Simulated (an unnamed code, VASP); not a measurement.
## CdWO4 in two plane-wave programs

Aim: how closely do two programs agree when they are given the same cell, functional and k mesh? The structure shown comes from an earlier run, which isn't shown and may have moved the atoms alone.

Calculated with the unnamed code; plane waves, with VASP 6.6.1 beside it; LDA.

### Step 1. Starting point

The structure is monoclinic, space group P2/c (No. 13). Conventional cell: a = 4.821 Å, b = 5.954 Å, c = 4.995 Å, α = 90.00°, β = 91.26°, γ = 90.00°. Nearest to Cd lie 6 O at 2.16 to 2.38 Å. W has 6 O at 1.78 to 2.13 Å nearest. Nearest to O lie 2 W at 1.90 to 2.13 Å and 1 Cd at 2.16 Å. O has 1 W at 1.78 Å and 2 Cd at 2.17 to 2.38 Å nearest. Farther neighbours and most contacts between anions are not listed.

Structure file:

```cif
data_structure
_symmetry_space_group_name_H-M 'P2/c'
_symmetry_Int_Tables_number 13
_cell_length_a 4.8214
_cell_length_b 5.9544
_cell_length_c 4.9952
_cell_angle_alpha 90.000
_cell_angle_beta 91.259
_cell_angle_gamma 90.000
_cell_volume 143.37
loop_
_atom_site_label
_atom_site_type_symbol
_atom_site_symmetry_multiplicity
_atom_site_Wyckoff_symbol
_atom_site_fract_x
_atom_site_fract_y
_atom_site_fract_z
_atom_site_occupancy
Cd1 Cd 2 f 0.50000 0.68389 0.25000 1
W1 W 2 e 0.00000 0.17642 0.25000 1
O1 O 4 g 0.20342 0.10000 0.94247 1
O2 O 4 g 0.23508 0.37221 0.40010 1
```

### Step 2. The unnamed code: elastic constants, LDA

The unnamed code runs on its default PAW (the set named soft_2) files.

Elastic constants are differences of stresses under small strains, so they test the stress and the mesh.

Input file input.yaml:

```yaml
crystal:
  lattice:
    - [4.8213649127, 0.0, 0.0075754013]
    - [0.0, 5.954428222, 0.0]
    - [-0.1176372421, 0.0, 4.9938600536]
  atoms:
    - { symbol: Cd, position: [0.5, 0.6839026776, 0.25] }
    - { symbol: Cd, position: [0.5, 0.3160973224, 0.75] }
    - { symbol: W, position: [0.0, 0.1764291736, 0.25] }
    - { symbol: W, position: [0.0, 0.8235708264, 0.75] }
    - { symbol: O, position: [0.203417729, 0.0999997904, 0.9424769959] }
    - { symbol: O, position: [0.796582271, 0.0999997904, 0.5575230041] }
    - { symbol: O, position: [0.796582271, 0.9000002096, 0.0575230041] }
    - { symbol: O, position: [0.203417729, 0.9000002096, 0.4424769959] }
    - { symbol: O, position: [0.2350831033, 0.3722185689, 0.4001086481] }
    - { symbol: O, position: [0.7649168967, 0.3722185689, 0.0998913519] }
    - { symbol: O, position: [0.7649168967, 0.6277814311, 0.5998913519] }
    - { symbol: O, position: [0.2350831033, 0.6277814311, 0.9001086481] }
kpoints:
  mp_grid: { grid: [1, 1, 1] }
hamiltonian:
  xc: lda
scf:
  occupations: { method: gaussian, width: 0.02 }
output:
  forces: true
  stress: true
  eigenvalues: true
elastic:
  mode: relaxed_ion
  stencil: two_point
```

Run with:

```
$ dft run input.yaml --threads 8 --pin off --max-ram 16384MiB --backend cpu --events-out ev --progress --plain --runs-dir out
```

Numbers of over 12 decimals in the logs are rounded to 6 here.

The program printed:

```text
Engine: dft, aarch64-unknown-linux-gnu
Pseudopotentials: kind: paw
Pseudopotential: Cd, paw, valence charge 20, recommended cutoff 420 eV (normal), Cd.paw
Pseudopotential: W, paw, valence charge 14, recommended cutoff 420 eV (normal), W.paw
Pseudopotential: O, paw, valence charge 6, recommended cutoff 420 eV (normal), O.paw
Functional definition: SPW92
  exchange = slater_x
  correlation = pw_c
Crystal: 12 atoms, lattice volume = 143.371 Å³
Basis set: ecut = 420 eV, 2771 PW (Γ)
Bands: 70, of which v1, the nominal top of the filled ones, is band 58 counted from 1 (57 counted from 0)
Symmetry: 4 space group operations
Space group: P2/c (ITA 13), of the structure as read, at distance tolerance 5.2e-5 Å
k-points: 1
Non-local potential: Cd, projectors of the file, l = 0: 3, l = 1: 2, l = 2: 2, l = 3: 1
Non-local potential: W, projectors of the file, l = 0: 3, l = 1: 2, l = 2: 2, l = 3: 1
Non-local potential: O, projectors of the file, l = 0: 2, l = 1: 2, l = 2: 1
PAW form: soft (Blöchl's): semilocal exchange-correlation on the pseudo side does not see the compensation charge
PAW frozen core: Cd, regenerated for the run's functional, and the local potential with it (the file was generated under x = pbe(κ = 0.804, μ = 0.219515), c = pbe(β = 0.066725))
PAW frozen core: W, regenerated for the run's functional, and the local potential with it (the file was generated under x = pbe(κ = 0.804, μ = 0.219515), c = pbe(β = 0.066725))
PAW frozen core: O, regenerated for the run's functional, and the local potential with it (the file was generated under x = pbe(κ = 0.804, μ = 0.219515), c = pbe(β = 0.066725))
PAW one-centre angular grid: Cd, 590 points (default); XC on 64 Gauss nodes
PAW one-centre angular grid: W, 590 points (default); XC on 64 Gauss nodes
PAW one-centre angular grid: O, 110 points (default); XC on 64 Gauss nodes
Initial density: superposition of atomic densities (neutral atoms: chi_scale 0, normalization atom), corrected by the library's trained network
Initial wavefunctions: pseudopotential atomic-orbital guess
Functional: x = slater, c = lda
SCF iter   1: F=—  HF=-40940.220702 eV  |F-HF|=—  |Δ(HF+E_count)|=         —  Δρ=2.69e-2  dr2=9.71e-1  ethr=1.77e-3  ⟨swp⟩=6.0  Hψ=259  notcnv=0
preconditioner: auto → Resta (q_TF=auto, 2.634 Å⁻¹)  ε∞=6.7  [insulator: Δε(μ)=3.397 eV  Ē_g=11.894 eV  σ=0.020 eV  W_gap=1.00  n_scr=40 (ndim 8)  ℏωp=28.4 eV  f_vac=0.049  D(μ)=0.00/eV (n_scr^D=0)  ε∞_Penn≈6.7]
SCF iter   2: F=—  HF=-40940.034364 eV  |F-HF|=—  |Δ(HF+E_count)|=   1.86e-1  Δρ=9.63e-3  dr2=1.07e-1  ethr=8.37e-4  ⟨swp⟩=2.0  Hψ=109  notcnv=0  defer=5
SCF iter   3: F=—  HF=-40940.013610 eV  |F-HF|=—  |Δ(HF+E_count)|=   2.08e-2  Δρ=3.91e-3  dr2=1.27e-2  ethr=9.20e-5  ⟨swp⟩=2.0  Hψ=113  notcnv=0  defer=5
SCF iter   4: F=—  HF=-40940.010015 eV  |F-HF|=—  |Δ(HF+E_count)|=   3.60e-3  Δρ=1.29e-3  dr2=2.09e-3  ethr=1.10e-5  ⟨swp⟩=3.0  Hψ=128  notcnv=0  defer=5
SCF iter   5: F=—  HF=-40940.009637 eV  |F-HF|=—  |Δ(HF+E_count)|=   3.78e-4  Δρ=3.86e-4  dr2=1.51e-4  ethr=1.80e-6  ⟨swp⟩=2.0  Hψ=100  notcnv=0  defer=5
SCF iter   6: F=—  HF=-40940.009613 eV  |F-HF|=—  |Δ(HF+E_count)|=   2.39e-5  Δρ=1.24e-4  dr2=2.24e-5  ethr=1.30e-7  ⟨swp⟩=2.0  Hψ=86  notcnv=0  defer=5
SCF iter   7: F=—  HF=-40940.009418 eV  |F-HF|=—  |Δ(HF+E_count)|=   1.95e-4  Δρ=3.15e-5  dr2=1.72e-6  ethr=1.93e-8  ⟨swp⟩=2.0  Hψ=86  notcnv=0  defer=5
SCF iter   8: F=—  HF=-40940.009537 eV  |F-HF|=—  |Δ(HF+E_count)|=   1.19e-4  Δρ=6.82e-6  dr2=1.05e-7  ethr=1.48e-9  ⟨swp⟩=2.0  Hψ=88  notcnv=0  defer=5
SCF iter   9: F=—  HF=-40940.009537 eV  |F-HF|=—  |Δ(HF+E_count)|=   4.78e-9  Δρ=1.75e-6  dr2=6.62e-9  ethr=9.02e-11  ⟨swp⟩=2.0  Hψ=95  notcnv=0  defer=5
SCF iter  10: F=—  HF=-40940.009537 eV  |F-HF|=—  |Δ(HF+E_count)|=  3.64e-10  Δρ=3.98e-7  dr2=3.15e-10  ethr=5.71e-12  ⟨swp⟩=2.0  Hψ=105  notcnv=0  defer=5
[...]
SCF iter  15: F=-40940.009537 eV  HF=-40940.009537 eV  |F-HF|=7.28e-12  |Δ(HF+E_count)|=  2.18e-11  Δρ=4.46e-9  dr2=3.59e-14  ethr=1.00e-12  ⟨swp⟩=10.0  Hψ=248  notcnv=0
SCF 1 converged in 15 iterations: F = -40940.009537 eV  dr2 = 3.59e-14
[...]
SCF iter   2: F=—  HF=-40940.009436 eV  |F-HF|=—  |Δ(HF+E_count)|=  1.60e-10  Δρ=4.77e-7  dr2=2.14e-10  ethr=5.25e-13 (applied; sched 1.00e-12)  ⟨swp⟩=1.0  Hψ=81  notcnv=0  defer=5
SCF iter   3: F=—  HF=-40940.009436 eV  |F-HF|=—  |Δ(HF+E_count)|=  5.09e-11  Δρ=2.17e-7  dr2=5.23e-11  ethr=1.84e-13 (applied; sched 1.00e-12)  ⟨swp⟩=2.0  Hψ=99  notcnv=0  defer=5
SCF iter   4: F=—  HF=-40940.009436 eV  |F-HF|=—  |Δ(HF+E_count)|=  2.18e-11  Δρ=4.99e-8  dr2=4.69e-12  ethr=4.51e-14 (applied; sched 1.00e-12)  ⟨swp⟩=2.0  Hψ=106  notcnv=0  defer=5
SCF iter   5: F=—  HF=-40940.009436 eV  |F-HF|=—  |Δ(HF+E_count)|=    0.00e0  Δρ=1.58e-8  dr2=4.72e-13  ethr=4.04e-15 (applied; sched 1.00e-12)  ⟨swp⟩=2.0  Hψ=86  notcnv=0  defer=5
SCF iter   6: F=—  HF=-40940.009436 eV  |F-HF|=—  |Δ(HF+E_count)|=    0.00e0  Δρ=1.28e-8  dr2=1.95e-13  ethr=1.00e-12  ⟨swp⟩=5.0  Hψ=248  notcnv=0
SCF iter   7: F=-40940.009436 eV  HF=-40940.009436 eV  |F-HF|=7.28e-12  |Δ(HF+E_count)|=  7.28e-12  Δρ=3.13e-9  dr2=1.62e-14  ethr=1.00e-12  ⟨swp⟩=5.0  Hψ=209  notcnv=0
[...]
E_closure    = 0.000000  (closes the sum)
  Σ components = -40940.009537   (vs F -40940.009537, Δ=0.00e0)
--- Forces (eV/Å), atoms counted from 1 ---
  atom   1  Cd     0.00000000     0.00001818    -0.00000000
  atom   2  Cd    -0.00000000    -0.00001818     0.00000000
  atom   3  W     -0.00000000    -0.00001692    -0.00000000
  atom   4  W      0.00000000     0.00001692     0.00000000
  atom   5  O      0.00002995    -0.00000229    -0.00002632
  atom   6  O     -0.00002995    -0.00000229     0.00002632
  atom   7  O     -0.00002995     0.00000229     0.00002632
  atom   8  O      0.00002995     0.00000229    -0.00002632
  atom   9  O      0.00002280     0.00001467     0.00000299
  atom  10  O     -0.00002280     0.00001467    -0.00000299
  atom  11  O     -0.00002280    -0.00001467    -0.00000299
  atom  12  O      0.00002280    -0.00001467     0.00000299
  max |Σ_I F_I| component: 3.39e-21 eV/Å
--- Stress (GPa, compression-positive) ---
       -0.006369      -0.000000       0.004189
       -0.000000      -0.004701      -0.000000
        0.004189      -0.000000       0.004601
  P = ⅓ Tr σ = -0.0022 GPa (-0.022 kbar)
--- Band table (eV) ---
  k-point 0: bands = [... 54 lower, 8.7580, 9.0736, 9.0827, 9.3039, 12.9040, 13.4318, 13.4915, 13.6342, ... 8 higher]
--- Elastic constants: 6 strain directions × 2 members + reference (group order 4) ---
  dense FFT box of the reference and of every strained cell: 36×40×36
  strains applied: 11, 22, 33, 23, 13, 12; error gains: componentwise 1.00 (the most a stress slope's error grows in a printed constant), spectral 1.00 (1 for all six strains in a standard setting)
  reference relaxed by the batch: 6 steps; max|allowed force component| 5.89e-4 eV/Å at the deck's positions, 2.99e-5 at the last accepted step, 3.00e-5 by the solve of record
  largest displacement 6.7e-5 Å; the constants are those of the deck's cell at these positions:
  atoms:
    - { symbol: Cd, position: [0.5, 0.683892, 0.25] }
    - { symbol: Cd, position: [0.5, 0.316108, 0.75] }
    - { symbol: W, position: [-8.673617379884035e-19, 0.176418, 0.25] }
    - { symbol: W, position: [-3.469446951953614e-18, 0.823582, 0.75] }
    - { symbol: O, position: [0.203423, 0.099999, 0.942474] }
    - { symbol: O, position: [0.796577, 0.099999, 0.557526] }
    - { symbol: O, position: [0.796577, 0.900001, 0.057526] }
    - { symbol: O, position: [0.203423, 0.900001, 0.442474] }
    - { symbol: O, position: [0.235081, 0.372214, 0.400097] }
    - { symbol: O, position: [0.764919, 0.372214, 0.099903] }
    - { symbol: O, position: [0.764919, 0.627786, 0.599903] }
    - { symbol: O, position: [0.235081, 0.627786, 0.900097] }
  C = ∂σ_k/∂η_j (tension-positive GPa; Voigt order 11 22 33 23 13 12):
       160.663     97.136    130.781      0.000     20.201     -0.000
        97.721    234.280     86.764      0.000    -11.345      0.000
       130.776     86.806    261.717      0.000     29.445      0.000
        -0.000     -0.000     -0.000     40.708     -0.000    -20.703
        20.491    -10.953     29.552     -0.000     87.023      0.000
        -0.000      0.000     -0.000    -19.651     -0.000     35.840
  reference stress σ⁰ (GPa):      0.006      0.005     -0.005      0.000     -0.004      0.000
  C* (energy form; C + prestress term) asymmetry max|C*_kj − C*_jk| = 1.053e0 GPa — a small one proves nothing (zero by symmetry where the batch's group is 432, −43m or m−3m); a large one is finite-difference/SCF noise where every solve meets its electron count
  moduli (Voigt/Reuss/Hill, GPa): K = 142.96/135.28/139.12   G = 55.49/38.32/46.90   E = 126.50   ν = 0.348
  mechanically stable: yes (min eigenvalue of sym C = 17.95 GPa)
  strain η (Voigt 11):  stress-route row diagonal C_11 = 160.66 GPa, energy-path curvature d²(F+E_count+ΔE)/dδ²/Ω₀ = 164.99 GPa
         δ    σ_11 (GPa)             F (eV)   n_scf  n_hpsi   n_pw
    -2.000e-3      -0.3124      -40940.0085486       2     519   2763   relax 6 steps, max|allowed force component| 2.95e-5 eV/Å
     2.000e-3       0.3302      -40940.0085631       2     534   2775   relax 7 steps, max|allowed force component| 9.26e-6 eV/Å
  strain η (Voigt 22):  stress-route row diagonal C_22 = 234.28 GPa, energy-path curvature d²(F+E_count+ΔE)/dδ²/Ω₀ = 236.41 GPa
         δ    σ_22 (GPa)             F (eV)   n_scf  n_hpsi   n_pw
    -2.000e-3      -0.4668      -40940.0098329       2     521   2767   relax 7 steps, max|allowed force component| 1.89e-5 eV/Å
     2.000e-3       0.4703      -40940.0082960       2     514   2775   relax 6 steps, max|allowed force component| 2.72e-5 eV/Å
  strain η (Voigt 33):  stress-route row diagonal C_33 = 261.72 GPa, energy-path curvature d²(F+E_count+ΔE)/dδ²/Ω₀ = 262.50 GPa
         δ    σ_33 (GPa)             F (eV)   n_scf  n_hpsi   n_pw
    -2.000e-3      -0.5319      -40940.0094603       2     520   2767   relax 5 steps, max|allowed force component| 3.93e-5 eV/Å
     2.000e-3       0.5150      -40940.0098572       2     514   2779   relax 5 steps, max|allowed force component| 4.13e-5 eV/Å
  strain η (Voigt 23):  stress-route row diagonal C_44 = 40.71 GPa, energy-path curvature d²(F+E_count+ΔE)/dδ²/Ω₀ = 43.03 GPa
         δ    σ_23 (GPa)             F (eV)   n_scf  n_hpsi   n_pw
    -2.000e-3      -0.0814      -40940.0094229       2     535   2771   relax 12 steps, max|allowed force component| 4.95e-6 eV/Å
     2.000e-3       0.0814      -40940.0094229       2     515   2771   relax 10 steps, max|allowed force component| 1.29e-5 eV/Å
  strain η (Voigt 13):  stress-route row diagonal C_55 = 87.02 GPa, energy-path curvature d²(F+E_count+ΔE)/dδ²/Ω₀ = 90.33 GPa
         δ    σ_13 (GPa)             F (eV)   n_scf  n_hpsi   n_pw
    -2.000e-3      -0.1785      -40940.0105267       2     515   2775   relax 6 steps, max|allowed force component| 1.02e-5 eV/Å
     2.000e-3       0.1696      -40940.0081529       2     514   2767   relax 7 steps, max|allowed force component| 2.63e-5 eV/Å
  strain η (Voigt 12):  stress-route row diagonal C_66 = 35.84 GPa, energy-path curvature d²(F+E_count+ΔE)/dδ²/Ω₀ = 39.30 GPa
         δ    σ_12 (GPa)             F (eV)   n_scf  n_hpsi   n_pw
    -2.000e-3      -0.0717      -40940.0094364       2     528   2771   relax 12 steps, max|allowed force component| 3.25e-5 eV/Å
     2.000e-3       0.0717      -40940.0094364       2     516   2771   relax 11 steps, max|allowed force component| 1.54e-5 eV/Å
[key lines of the parts left out:]
SCF converged after 10 iterations
Free energy (F): -40940.009537 eV
Fermi energy:    11.103943 eV
```

It took 28 s on 8 threads of Arm Neoverse V2, shared host; peak memory 0.36 GiB.

[end of part 1 of 2]

[Lines on the potential files, build, host, timing and source positions are cut from VASP's logs without a mark.]

[Logs are printed without paths, hosts, clocks, repeated set-up lines and the standing remarks that a program may print on its own settings, such as how far it seeks lower states.]

[Hosts, paths, dates, database ids (printed as entryN), source tags and the programs' standing remarks are cut or masked in the printed files.]

[VASP runs that did not converge can be left out without a line of their own.]
